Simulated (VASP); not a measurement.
Here is a VASP 6.6.1 calculation.

File INCAR:

```
SYSTEM = CaSe
ALGO = Normal
EDIFF = 1E-7
ENCUT = 520
GGA = PE
ISIF = 2
ISMEAR = 0
LASPH = .TRUE.
LCHARG = .TRUE.
LELF = .TRUE.
LREAL = .FALSE.
LVHAR = .TRUE.
LWAVE = .FALSE.
NBANDS = 15
NELM = 100
PREC = Accurate
SIGMA = 0.05
```

File KPOINTS:

```
k-points
0
G
  8 8 8
  0 0 0
```

Contents of POSCAR:

```
CaSe
1.0
    0.8043903156      3.7472817144      3.7472817144
    3.7472817144      0.8043903156      3.7472817144
    3.7472817144      3.7472817144      0.8043903156
Ca Se
1 1
Direct
    0.0000000000      0.0000000000      0.0000000000
    0.7500000000      0.7500000000      0.7500000000
```

Potentials or basis: VASP PAW PBE potentials, release 64 (Ca_sv, Se).

Command:

```sh
$ cat potpaw_PBE.64/Ca_sv/POTCAR potpaw_PBE.64/Se/POTCAR > POTCAR
$ mpirun -np 1 vasp_std > vasp.out
```

Q: Estimate the pressure.

A: 3.2 GPa.

Q: What does it give for the band gap on the k mesh?

A: 2.23 eV, indirect (least direct gap 2.27 eV).

Q: Predict the largest force.

A: 0.798 eV/Å.

Stress tensor (GPa, compression positive):
```
 3.20 -3.59 -3.59
-3.59  3.20 -3.59
-3.59 -3.59  3.20
```

A k mesh can miss the band edges. Expect the measured gap to be larger: semilocal functionals such as PBE lack the derivative discontinuity.

The PBE single point behind this (2 atoms in its input) took 42 s (wall time) on one MPI rank of Intel Xeon 6975P-C (Granite Rapids). The host was shared with other jobs, which can slow a run.
